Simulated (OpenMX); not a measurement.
# AlRh in OpenMX: convergence with ElectronicTemperature

The system is AlRh.

```xyz
2
Lattice="2.9773 0.0000 0.0000 0.0000 2.9773 0.0000 0.0000 0.0000 2.9773" Properties=species:S:1:pos:R:3 pbc="T T T"
Rh    1.4818    1.4756    1.4906
Al   -0.0039    0.0096   -0.0265
```

The cell comes from a database or a generator and needn't be the stable form of this composition.

The cell isn't the ideal one: atoms moved at random, drawn with an rms of 0.02 Å.

```yaml
Program: OpenMX 3.8.5
Task: convergence study
Functional: PBE
Potentials_or_basis: OpenMX 2013 PBE set, Rh7.0-s3p2d1, Al7.0-s2p1d1, grid cutoff 400 Ry
k_mesh: 7 × 7 × 7
Occupations: fermi-dirac, width 0.25852 eV
Spin: no spin polarisation
```

These are the settings of the first run; the series varies ElectronicTemperature, with any setting tied to it.

Hardware: 1 thread of Intel(R) Xeon(R) 6975P-C (Granite Rapids), with other jobs on the host.

Q: The values tried are 3000 K, 2000 K, 1200 K, 800 K, 500 K, 300 K, 150 K, 75 K, loosest first. From which on does the pressure stay within 0.1 GPa of the tightest run that finished?

A: From 800 K on.

| ElectronicTemperature | energy less the tightest run, at zero smearing (meV/atom) | pressure (GPa) | SCF cycles | CPU time (s) | peak memory (GiB) |
| --- | --- | --- | --- | --- | --- |
| 3000 K | 0.35 | 9.02 | 17 | 99 | 0.61 |
| 2000 K | 0.19 | 8.62 | 17 | 98 | 0.61 |
| 1200 K | -0.12 | 8.36 | 17 | 99 | 0.61 |
| 800 K | -0.66 | 8.26 | 17 | 99 | 0.61 |
| 500 K | -0.58 | 8.24 | 17 | 98 | 0.61 |
| 300 K | -0.31 | 8.24 | 17 | 96 | 0.61 |
| 150 K | -0.10 | 8.25 | 14 | 93 | 0.61 |
| 75 K | 0.00 | 8.26 | 17 | 97 | 0.61 |

Against the tightest run, the energy stays within 1 meV/atom from 3000 K on. The tightest run that finished is the yardstick and may itself not be fully converged.

Caveat, for the tightest run too: the basis of atomic orbitals isn't converged, which shifts pressures, moduli and gaps.
